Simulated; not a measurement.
# SrFeO3 (Pm-3m): equation of state

Aim: energy against volume of SrFeO3 in PBE, for its equilibrium volume and stiffness.

Program: an electronic-structure code. These are calculated values, not measurements. Logs are shortened: lines on timing, memory, paths and dates and some standing lists are left out, and cuts for length are marked.

## (1) The crystal as given

The structure is cubic, space group Pm-3m (No. 221). Conventional cell: a = 3.829 Å, b = 3.829 Å, c = 3.829 Å, α = 90.00°, β = 90.00°, γ = 90.00°. Sr (site symmetry m-3m) has 12 O at 2.71 Å as nearest neighbours. Around Fe (site symmetry m-3m) lie 6 O at 1.91 Å. O (site symmetry 4/mmm) is surrounded by 2 Fe at 1.91 Å.

The cell is a database's computed one.

## (2) Equation of state, PBE, collinear spin, ferromagnetic start

Potentials or basis: all-electron LAPW, scalar-relativistic.

No new run: the results of the series are fitted here.

What came out:

```yaml
Equilibrium_volume: "11.35 Å³/atom (rough: see the caveat)"
Bulk_modulus: 119 GPa (rough)
```

Energy against volume, from the lowest point:
| volume (Å³/atom) | energy (meV/atom) |
| --- | --- |
| 10.552 | 25.88 |
| 10.777 | 11.99 |
| 11.001 | 3.70 |
| 11.226 | 0.20 |
| 11.450 | 0.00 |
| 11.675 | 2.34 |
| 11.899 | 8.12 |

Caveat: the fit is doubtful: noisy points or a state that changes with volume.

Run time: the PBE equation of state behind this (5 atoms in its input) took 2.4 min on 4 threads of Arm Neoverse V1. The host was shared, and the program was a development build.
